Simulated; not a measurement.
Runs of the program on SnSeS. Symmetry: P3m1, No. 156, trigonal system. Conventional cell: a = 3.760 Å, b = 3.760 Å, c = 6.364 Å, α = 90.00°, β = 90.00°, γ = 120.00°. Sn (site symmetry 3m) is surrounded by 3 S at 2.61 Å and 3 Se at 2.69 Å. Se (site symmetry 3m) has 3 Sn at 2.69 Å as nearest neighbours. S (site symmetry 3m) has 3 Sn at 2.61 Å as nearest neighbours. The cell comes from a database or a generator and needn't be the stable form of this composition.

```csv
task,level,cutoff (eV),gap on the mesh (eV),pressure (GPa),V0 of scaled cells (Å³/atom),B0 (GPa),largest force (eV/Å)
equation of state,r2SCAN,-,-,-,25.95,70,-
band structure,PBE,236,1.00,2.0,-,-,0.26
equation of state,LDA,-,-,-,25.10,73,-
band structure,PBEsol,236,0.93,-0.7,-,-,(b)
band structure,r2SCAN,236,1.29,-0.1,-,-,(c)
band structure,LDA,237,(a),-2.3,-,-,0.08
equation of state,PBEsol,-,-,-,25.70,68,-
```

Alike in all rows: potentials or basis all-electron LAPW, scalar-relativistic; no spin polarisation; cell as given; k mesh 8 × 8 × 4; smearing fermi-dirac 0.05 eV; basis error allowed 0.002 eV/atom.

**Question.** Fill in the values left out.

**Answer.** (a) 0.85; (b) 0.05; (c) 0.02.

Caveats: spin-orbit coupling is left out, which moves the levels of the heavy elements (some runs); the cell was scaled at fixed shape and fractional positions, which overstates the stiffness of a crystal with free parameters, most of all of layers and chains (some runs); this functional lacks dispersion, which binds the layers, so the pressure and a relaxed spacing across them are unreliable (some runs).

A k mesh can miss the band edges, and the runs leave out spin-orbit coupling on Se, Sn.

Wall times with 3 atoms in the input: LDA band structure, 25 s; PBEsol band structure, 25 s; PBE band structure, 26 s; r2SCAN band structure, 30 s; LDA equation of state, 2 min; PBEsol equation of state, 2.1 min; r2SCAN equation of state, 2.6 min. They ran on 2 threads of Arm Neoverse V1 or Arm Neoverse V2. The times give a sense of scale, and aren't a controlled comparison. The hosts were shared, so the times are rough. The program was a development build.
